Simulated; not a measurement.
Two runs on KCl

Structure: COD 9003114, as refined from experiment and not relaxed. The listed cell was then made from it by scaling, straining or moving an atom.

First run: DFT, PBE, all-electron PAW with datasets made for the crystal, scalar-relativistic.

Command: `dft run input.yaml --threads 1 --pin off --max-ram 2048MiB --backend cpu --events-out ev --progress --plain --runs-dir out` The run took 3.5 s on 1 thread of Intel(R) Xeon(R) Platinum 8488C (Sapphire Rapids) (shared host), peak memory 0.38 GiB.

```yaml
crystal:
  lattice:
    - [0.0, 3.2180000288, 3.2180000288]
    - [3.2180000288, 0.0, 3.2180000288]
    - [3.2180000288, 3.2180000288, 0.0]
  atoms:
    - { symbol: K, position: [0.0, 0.0, 0.0] }
    - { symbol: Cl, position: [0.5, 0.5, 0.5] }
kpoints:
  mp_grid: { grid: [7, 7, 7] }
scf:
  occupations: { method: fermi_dirac, width: 0.03 }
hamiltonian:
  xc: pbe
  pseudopotentials: { kind: all_electron, datasets: crystal }
output:
  forces: true
  stress: true
  eigenvalues: true
  efg: { contact_densities: true }
```

Result: converged; pressure -0.39 GPa; gap on the k mesh 4.96 eV (the mesh can miss the band edges); 7 SCF iterations.

The input is then changed:

```diff
@@ -10,5 +10,5 @@
   mp_grid: { grid: [7, 7, 7] }
 scf:
-  occupations: { method: fermi_dirac, width: 0.03 }
+  occupations: { method: gaussian, width: 0.15 }
 hamiltonian:
   xc: pbe
@@ -19,3 +19,4 @@
   eigenvalues: true
   efg: { contact_densities: true }
+accuracy: low
```

Q: Predict the outcome of the changed run.

A: It was refused before any iteration. The program says:
```
Error: hamiltonian.pseudopotentials.datasets: crystal, beside a feature not held to (accuracy, as the run sets its own cutoffs) — the datasets of this kind: all_electron run are made for its crystal, and no such run has been held to what stands beside, or a reason given rules it out; change each as told or leave it out, or set another kind (and leave the keys of all_electron out)
```
